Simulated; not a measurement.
**TiSi: the effect of Hubbard term**

Crystal: TiSi.

```
CELL_PARAMETERS angstrom
3.79895 0.00000 0.00000
0.00000 1.80670 2.13948
0.00000 -1.80670 2.13948
ATOMIC_POSITIONS crystal
Ti 0.00000 0.04484 0.04484
Si 0.50000 0.55666 0.55666
```

The cell comes from a database or a generator and needn't be the stable form of this composition.

Alike in all runs:

| Property | Result |
| --- | --- |
| Program | unnamed code |
| Task | single point |
| Functional | PBEsol |
| Potentials or basis | all-electron LAPW, scalar-relativistic |
| Cutoff | 237 eV (chosen from the basis error) |
| Basis error allowed | 0.001 eV/atom |
| k mesh | 7 × 10 × 10 |
| Occupations | fermi-dirac, width 0.05 eV |
| Spin | no spin polarisation |

```csv
Hubbard term,pressure (GPa),largest force (eV/Å)
none,?,?
Ti d U = 2 eV,-1.8,0.05
Ti d U = 3 eV,0.0,0.05
Ti d U = 4 eV,2.3,0.06
Ti d U = 5 eV,5.0,0.08
Ti d U = 6 eV,8.1,0.09
Ti d U = 8 eV,18.0,0.12
```

Problem. What does the run with Hubbard term none give?

Solution. Pressure -4.5 GPa; largest force 0.04 eV/Å.

Worked out: A parabola through the other rows of the pressure, of slope -0.302 GPa per eV there, extrapolates to -2.4 GPa, against the run's -4.5. A parabola through the other rows of the largest force, of slope 0.0029 eV/Å per eV there, extrapolates to 0.04 eV/Å, against the run's 0.04.

Caveats: U is the effective U less J, on atomic orbitals that reach past the spheres (some runs); U without spin polarisation on a metal has little footing (some runs); the U is typed as a test and isn't derived for this compound (some runs).

Wall time of the runs with 2 atoms in the input: PBEsol single point, 29 s; PBEsol+U single point (6 runs), 35 to 46 s each. They ran on one thread of Arm Neoverse V1. Launch command: `dft run input.yaml --threads 1 --pin off --max-ram 3072MiB --backend cpu --events-out ev --progress --plain --runs-dir out`. The times give a sense of scale, and aren't a controlled comparison. The hosts were shared, so the times are rough. The program was a development build.
